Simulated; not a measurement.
Density of states of PW (Pnma, a = 5.757 Å, b = 3.268 Å, c = 6.252 Å, α = 90.00°, β = 90.00°, γ = 90.00°), in states per eV and primitive cell, averaged over bins of 0.5 eV. Level of theory: DFT PBE, scalar-relativistic, plane waves, PAW.

Cutoff 420 eV; k points 6×12×6 on the computed 8-atom cell (Γ-centred); Gaussian smearing, width 0.10 eV; no spin polarisation.

The cell is relaxed at this level. The states (both spins) are summed by tetrahedra on a 9×18×9 mesh at the self-consistent density. Energies are bin centres; the table starts no lower than −8 eV and ends at 6 eV, or lower where the solved bands end.

It is a metal at this level.

```csv
E − E_F (eV),total,W 5d,P 3p,W 6s,P 3s
-7.80,1.54,0.42,0.83,0.21,0.05
-7.30,3.87,1.07,2.13,0.46,0.12
-6.80,4.72,1.45,2.63,0.39,0.15
-6.30,3.44,1.18,1.83,0.22,0.14
-5.80,3.11,1.16,1.63,0.16,0.10
-5.30,4.61,1.85,2.36,0.21,0.11
-4.80,5.20,2.27,2.52,0.18,0.12
-4.30,6.57,3.22,2.94,0.16,0.11
-3.80,7.84,4.04,3.23,0.16,0.18
-3.30,5.67,2.91,2.38,0.08,0.10
-2.80,4.94,3.27,1.34,0.06,0.07
-2.30,5.15,3.95,0.88,0.05,0.07
-1.80,4.82,3.82,0.66,0.08,0.06
-1.30,2.90,2.25,0.43,0.04,0.04
-0.80,2.98,2.40,0.37,0.04,0.03
-0.30,4.01,3.21,0.40,0.09,0.06
0.20,4.11,3.18,0.50,0.06,0.13
0.70,5.39,4.23,0.58,0.07,0.17
1.20,3.86,3.06,0.45,0.03,0.12
1.70,4.34,3.25,0.52,0.09,0.29
2.20,7.58,5.15,1.13,0.29,0.67
2.70,3.90,1.98,1.01,0.21,0.41
3.20,5.78,2.93,1.51,0.34,0.46
3.70,5.03,2.47,1.30,0.39,0.38
4.20,3.98,1.70,1.15,0.38,0.24
4.70,5.23,2.01,1.71,0.48,0.27
5.20,4.96,1.64,1.58,0.60,0.24
5.70,4.56,1.31,1.44,0.65,0.15
```

The columns after the total are the main Löwdin projections on the occupied valence shells of the potentials; 2 others are left out. The rest of the total lies in those, in shells that are empty in the free atom, which aren't projected, and between the atoms.

Spin-orbit coupling is left out, which matters for the bands of heavy elements.

Cost: 1 run of about 4.2 core-minutes, on Arm Neoverse V1 (shared hosts).